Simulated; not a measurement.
Debugging cell relaxations under several functionals of EuO, space group Fm-3m (Python API).

Notebook, run cell by cell (the value of a cell's last expression is shown):

In [1]:
```python
import dft
import numpy as np
```

In [2]:
```python
def edges_and_angles(cell):
    cell = np.asarray(cell)
    a, b, c = np.linalg.norm(cell, axis=1)
    cosines = cell[1] @ cell[2] / (b * c), cell[0] @ cell[2] / (a * c), cell[0] @ cell[1] / (a * b)
    return (a, b, c, *np.degrees(np.arccos(cosines)))
```

In [3]:
```python
lattice = dft.Lattice.of(
    [0.0, 2.57195, 2.57195],
    [2.57195, 0.0, 2.57195],
    [2.57195, 2.57195, 0.0],
)
sites = [
    ("Eu", [0.0, 0.0, 0.0]),
    ("O", [0.5, 0.5, 0.5]),
]
crystal = dft.Crystal(lattice=lattice)
for symbol, position in sites:
    crystal = crystal.atom(symbol, position)
crystal = crystal.moments(Eu="7")

[site.symbol for site in crystal.resolved().sites]
```
```text
Traceback (most recent call last):
  File "<cell 3>", line 13, in <module>
    crystal = crystal.moments(Eu="7")
  ...
dft.errors.InputError: .moments: the moment of Eu is a number, got '7'
```

Why does it end like this?

The fault: the starting moment is a string. The change:

```diff
--- before
+++ after
@@
     crystal = crystal.atom(symbol, position)
-crystal = crystal.moments(Eu="7")
+crystal = crystal.moments(Eu=7)
```

Run as a notebook:

(earlier cells as before)

**Cell 3**
```python
lattice = dft.Lattice.of(
    [0.0, 2.57195, 2.57195],
    [2.57195, 0.0, 2.57195],
    [2.57195, 2.57195, 0.0],
)
sites = [
    ("Eu", [0.0, 0.0, 0.0]),
    ("O", [0.5, 0.5, 0.5]),
]
crystal = dft.Crystal(lattice=lattice)
for symbol, position in sites:
    crystal = crystal.atom(symbol, position)
crystal = crystal.moments(Eu=7)

[site.symbol for site in crystal.resolved().sites]
```
Output:
```text
['Eu', 'O']
```

**Cell 4**
```python
setup = crystal.calculation()
setup = setup.basis(450)
setup = setup.kpoints(9, 9, 9)
setup = setup.occupations("fermi_dirac", width=100 * dft.meV)
setup = setup.spin("collinear")
setup = setup.relax(cell=True, force_tolerance=0.05, max_steps=30)
```

**Cell 5**
```python
levels = [("r2scan", "none"), ("r2scan", "rvv10"), ("rpbe", "none")]
print("level            a       b       c    alpha   beta  gamma  V/atom  steps")
for name, dispersion in levels:
    seen = []
    run = setup.functional(name, dispersion=dispersion).session().plan()
    done = run.execute(on_event=lambda e: seen.append(e) if e["event"] == "relax_step" else None)
    cell = done.lattice.cell_ang
    label = name if dispersion == "none" else f"{name}+{dispersion}"
    print("{:13s} {:7.4f} {:7.4f} {:7.4f} {:6.2f} {:6.2f} {:6.2f}".format(label, *edges_and_angles(cell)), f"{abs(np.linalg.det(cell)) / len(done.lattice.sites):7.3f} {len(seen):5d}")
```
Output:
```text
level            a       b       c    alpha   beta  gamma  V/atom  steps
DeckWarning: basis.ecutwfc = 450 eV is below the records' recommended 500 eV, and the density's cutoff is lower with it unless basis.ecutrho_ratio is high enough to keep the records' density cutoff: compare with a run at a higher cutoff
r2scan         3.5680  3.5680  3.5680  60.00  60.00  60.00  16.059     8
r2scan+rvv10   3.5488  3.5488  3.5488  60.00  60.00  60.00  15.802     7
rpbe           3.6292  3.6292  3.6292  60.00  60.00  60.00  16.900     4
```

The cutoff lies under the one recommended for these potentials in some of the runs. Open f shells: without a Hubbard U, without spin-orbit coupling; the state reached hangs on the start and needn't be the lowest. Forces vanish by symmetry, so the ions can't move, and the end may be a saddle. Without U the f states sit at the Fermi level and can close a real gap. Dispersion corrections can be off by several per cent in the lattices of metals, and by several GPa in the pressure at a fixed cell. For a metal this k-point mesh is coarse: on a finer one energies can move by several to tens of meV an atom and pressures by half a GPa or more, differences at one mesh by less. Edges and angles are those of the cell as typed, here a primitive one, not of the conventional cell. r2SCAN tends to overestimate the moments of itinerant magnets. The structure is a deposited one; some such entries were measured under pressure or heat, so a shift against it needn't be the functional's error alone. Warnings are shown shortened and without file and line. It ran for 79 s on 1 thread of INTEL(R) XEON(R) PLATINUM 8581C CPU @ 2.30GHz (Emerald Rapids), on a shared host, peak memory 0.62 GiB.

(Lines on the test bed's own set-up are left out of the output.)
